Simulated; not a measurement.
A run of the program is set up as follows.

The input input.yaml:

```yaml
crystal:
  lattice:
    - [4.26, 0.0, 0.0]
    - [0.0, 4.26, 0.0]
    - [0.0, 0.0, 4.26]
  atoms:
    - { symbol: Cu, position: [0.75, 0.25, 0.75] }
    - { symbol: Cu, position: [0.75, 0.75, 0.25] }
    - { symbol: Cu, position: [0.25, 0.75, 0.75] }
    - { symbol: Cu, position: [0.25, 0.25, 0.25] }
    - { symbol: O, position: [0.5, 0.5, 0.5] }
    - { symbol: O, position: [0.0, 0.0, 0.0] }
kpoints:
  mp_grid: { grid: [6, 6, 6] }
  band_path:
    path:
      - [0.0, 0.0, 0.0]
      - [0.0, 0.5, 0.0]
      - [0.5, 0.5, 0.0]
      - [0.0, 0.0, 0.0]
      - [0.5, 0.5, 0.5]
      - [0.0, 0.5, 0.0]
    npoints: 12
scf:
  occupations: { method: fermi_dirac, width: 0.05 }
hamiltonian:
  xc: pbe
  pseudopotentials: { kind: all_electron, lapw: { basis_error: 0.002 } }
output:
  forces: true
  stress: true
  eigenvalues: true
  fatbands: false
  dos: { projected: true, de: 0.1, e_range: [-20, 6] }
  populations: true
```

Potentials or basis: all-electron LAPW, scalar-relativistic.

Launch:

```console
$ dft run input.yaml --threads 4 --pin off --max-ram 12288MiB --backend cpu --events-out ev --progress --plain --runs-dir out
```

Question: What does it give for the Loewdin charges?

Answer: Cu +0.57; O -0.96 e.

Question: What does it give for the pressure?

Answer: 3.2 GPa.

Question: Predict the band gap along the path.

Answer: 0.54 eV, direct.

Question: Estimate the band gap on the k mesh.

Answer: 0.54 eV, direct.

Levels at the corners of the path, in eV from the valence-band top:
| point | band 43 | band 44 | band 45 | band 46 | band 47 | band 48 | band 49 | band 50 |
| --- | --- | --- | --- | --- | --- | --- | --- | --- |
| Γ | -1.57 | 0.00 | 0.00 | 0.00 | 0.54 | 1.21 | 1.21 | 7.91 |
| X | -1.20 | -1.20 | -0.39 | -0.39 | 2.25 | 2.25 | 4.21 | 4.21 |
| M | -1.22 | -1.22 | -0.66 | -0.66 | 1.90 | 1.90 | 3.83 | 3.83 |
| Γ | -1.57 | 0.00 | 0.00 | 0.00 | 0.54 | 1.21 | 1.21 | 7.91 |
| R | -0.98 | -0.57 | -0.57 | -0.57 | 2.42 | 2.42 | 2.42 | 4.87 |
| X | -1.20 | -1.20 | -0.39 | -0.39 | 2.25 | 2.25 | 4.21 | 4.21 |

Caveat: the density of states is complete only up to the lowest level of the last band computed.

**Experimental background.**

From “Importance of surface oxygen vacancies for ultrafast hot carrier relaxation and transport in Cu2O”, 2021, arxiv:2103.03167, for a bulk crystal of Cu2O: band gap 2.17 eV (direct).

Against the measured gap of Cu2O, 2.17 eV (direct; quoted in “Importance of surface oxygen vacancies for ultrafast hot carrier relaxation and transport in Cu2O”, 2021, arxiv:2103.03167), the calculated 0.54 eV is off by -1.63 eV. So large a miss can be the level of theory's own, or it may mean another phase, state or a wrong row. The value is that of PBE, without temperature or zero-point motion. Semilocal functionals fall short of measured gaps as a rule.

The run behind this (6 atoms in its input) needed 52 s of wall time on 4 threads of Intel Xeon at 2.5 GHz (Skylake/Cascade Lake), with a peak memory of 0.69 GiB. The host was shared with other jobs. The program was a development build.
